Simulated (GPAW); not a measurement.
The system is Ti3Al.

```
CELL_PARAMETERS angstrom
2.92754 0.00000 0.00000
-1.46377 2.53533 0.00000
0.00000 0.00000 9.22636
ATOMIC_POSITIONS crystal
Ti 0.33333 0.66667 0.24941
Ti 0.33333 0.66667 0.75059
Ti 0.66667 0.33333 0.00000
Al 0.66667 0.33333 0.50000
```

The cell comes from a database or a generator and needn't be the stable form of this composition.

```yaml
Program: GPAW 26.7.0
Task: relaxation of cell and atoms
Functional: PBEsol
Dispersion: D3(BJ)+ATM
Potentials_or_basis: PAW data sets generated in the run's folder for this functional
Cutoff: 600 eV
Basis: pw
k_mesh: 8 × 8 × 2
Occupations: fermi-dirac, width 0.05 eV
Spin: no spin polarisation
```

At the start: pressure -7.8 GPa; volume 17.12 Å³/atom.

Task: Where does the relaxation end?

Result: Over 4 steps the energy falls by 25.5 meV/atom and the volume is 15.96 Å³/atom (-6.8 %); space group P-6m2 (No. 187, to 0.05 Å).

Step by step:
| step | energy change (eV) | largest force (eV/Å) | pressure (GPa) | volume (Å³) |
| --- | --- | --- | --- | --- |
| 1 | 0.0000 | 0.0672 | -7.83 | 68.48 |
| 2 | -0.0261 | 0.0569 | -6.95 | 67.87 |
| 3 | -0.1009 | 0.0284 | 0.46 | 63.59 |
| 4 | -0.1021 | 0.0199 | -0.04 | 63.84 |

Final structure:
```
Ti Al
1.0
     2.86144    0.00000    0.00000
    -1.43072    2.47808    0.00000
     0.00000    0.00000    9.00286
Ti Al
3 1
Direct
  0.33333 0.66667 0.24865
  0.33333 0.66667 0.75135
  0.66667 0.33333 0.00000
  0.66667 0.33333 0.50000
```

Caveat: the real-space grid changes only in steps as the cell moves; pairwise dispersion overbinds metals, which lowers pressure and volume.

Time and hardware: the GPAW run behind this (4 atoms in its input) took 69 s (wall time) on one thread of AMD EPYC 9R45 (Zen 5). The host was shared, so the time is rough.
